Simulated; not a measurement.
Runs of the program on TiS2. It takes space group P-3m1 (No. 164, trigonal). Conventional cell: a = 3.412 Å, b = 3.412 Å, c = 5.695 Å, α = 90.00°, β = 90.00°, γ = 120.00°. Around Ti (site symmetry -3m) lie 6 S at 2.43 Å. S (site symmetry 3m) is surrounded by 3 Ti at 2.43 Å.

| task | level | potentials or basis | spin | U | cell | k mesh | cutoff (eV) | smearing | driver | hubbard projectors | double counting | delta | atoms under strain | other keys | mesh quality | gap on the mesh (eV) | pressure (GPa) | largest force (eV/Å) |
| --- | --- | --- | --- | --- | --- | --- | --- | --- | --- | --- | --- | --- | --- | --- | --- | --- | --- | --- |
| density of states | PBEsol+D4+U | NC or PseudoDojo by element | off | Ti d U = 4.5 eV | as given | 9 × 9 × 5 | 1143 | fermi-dirac 0.1 eV | chain | all-electron-ortho-atomic | amf | - | - | - | not flagged | - | -3.7 | 0.32 |
| projected density of states | RPBE+D3(BJ)+U | built-in PAW | off | Ti d U = 7 eV | as given | 9 × 9 × 5 | 420 | methfessel-paxton 0.1 eV | chain | ortho-atomic (the default) | fll (the default) | - | - | - | not flagged | 1.54 | -4.7 | 0.13 |
| single point | BHLYP+D3(BJ)+ATM | SPMS NC | collinear, ferromagnetic start | - | atoms moved at random, drawn with an rms of 0.1 Å | 5 × 5 × 3 | 600 | cold 0.01 eV | chain | - | - | - | - | crystal.symmetry = detect False; basis.ecutwfc = 600 eV | coarse | 2.81 | -4.9 | 1.45 |
| projected density of states | RPBE+D3(BJ)+U | built-in PAW | off | Ti d U = 7 eV | as given | 9 × 9 × 5 | 420 | methfessel-paxton 0.1 eV | - | ortho-atomic (the default) | fll (the default) | - | - | - | not flagged | 1.54 | -4.7 | 0.13 |
| density of states | r2SCAN+D4 | JTH PAW | off | - | as given | 9 × 9 × 5 | 1230 | methfessel-paxton 0.1 eV | chain | - | - | - | - | scf.mixing.preconditioner = none | not flagged | 0.11 | -0.7 | 0.30 |
| band structure | revPBE+D4 | SPMS NC | off | - | as given | 9 × 9 × 5 | 707 | fermi-dirac 0.15 eV | chain | - | - | - | - | - | not flagged | none | (b) | (a) |
| relaxation of cell and atoms | PBEsol+U | built-in PAW accurate | off | Ti d U = 4.5 eV | relaxed | 9 × 9 × 5 | 910 | methfessel-paxton 0.1 eV | calculator | all-electron-atomic | fll (the default) | - | - | - | not flagged | 0.84 | 0.0 | - |

Question: Fill in the values left out.

Answer: (a) 0.11; (b) -3.1.

Caveats: some runs use coarse meshes; odd divisions of the mesh miss points on the zone boundary, where band edges often lie, so the gap on the mesh can be too wide (some runs); the potentials were made for another functional, which shifts forces and pressure (some runs); the magnetic or orbital state may not be the lowest (some runs); the starting moments weren't kept (some runs); the cutoff lies under the one recommended for these potentials (some runs); the thresholds are loose for stress (some runs); the PAW data sets come from PBE, with cores solved anew for the run's functional, which leaves a small shift of forces and pressure (some runs).

A k mesh can miss the band edges.

A gap of «none» marks a metal or a gap under the smearing width.

Time and hardware: 7 timed runs behind this (inputs of 3 atoms) needed 2.2 s to 4.4 min of wall time each (median 9.3 s), on 2 threads of AMD EPYC 9R45 (Zen 5) or Arm Neoverse V2. For example: revPBE+D4 band structure, 2.2 s; PBEsol+U cell relaxation, 39 s. Each time covers all that its run computed. The hosts were shared with other jobs. The program was a development build.
